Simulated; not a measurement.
Input and command of a plane-wave DFT calculation:

```yaml
crystal:
  lattice:
    - [-3.4615316078, 0.0, 0.0]
    - [-1.7307658039, -2.9977743083, 0.0]
    - [0.0, 0.0, 29.3766600497]
  atoms:
    - { symbol: Sc, position: [0.6666666667, 0.6666666667, 0.1925925802] }
    - { symbol: Sc, position: [1.0, 0.0, 0.7911779879] }
    - { symbol: Sc, position: [0.3333333333, 0.3333333333, 0.491885284] }
    - { symbol: Sc, position: [0.6666666667, 0.6666666667, 0.7052556021] }
    - { symbol: Sc, position: [1.0, 0.0, 0.4059628983] }
    - { symbol: Sc, position: [0.3333333333, 0.3333333333, 0.1066701944] }
    - { symbol: Cl, position: [0.6666666667, 0.6666666667, 0.3510482164] }
    - { symbol: Cl, position: [1.0, 0.0, 0.0517555126] }
    - { symbol: Cl, position: [0.3333333333, 0.3333333333, 0.6503409203] }
    - { symbol: Cl, position: [0.6666666667, 0.6666666667, 0.5467999659] }
    - { symbol: Cl, position: [1.0, 1.0, 0.247507262] }
    - { symbol: Cl, position: [0.3333333333, 0.3333333333, 0.8460926697] }
basis:
  ecutwfc: 420
kpoints:
  mp_grid: { grid: [15, 15, 2] }
hamiltonian:
  xc: pbe
  dispersion: d3bj
scf:
  occupations: { method: gaussian, width: 0.15 }
output:
  forces: true
  stress: true
  eigenvalues: true
```

```bash
dft run input.yaml --threads 2 --pin off --max-ram 5120MiB --backend cpu --events-out ev --progress --plain --runs-dir out
```

Processor: Arm Neoverse V1, 2 threads, on a host shared with other jobs.

Problem. Estimate time, memory and problem size.

Solution. About 35 s on 2 threads of Arm Neoverse V1 (shared host), peak memory 1.1 GiB. It solves 66 bands at 54 k points (the mesh reduced by the symmetry that the task leaves, which can be less than the crystal's) with about 5949 plane waves, in 10 SCF iterations.
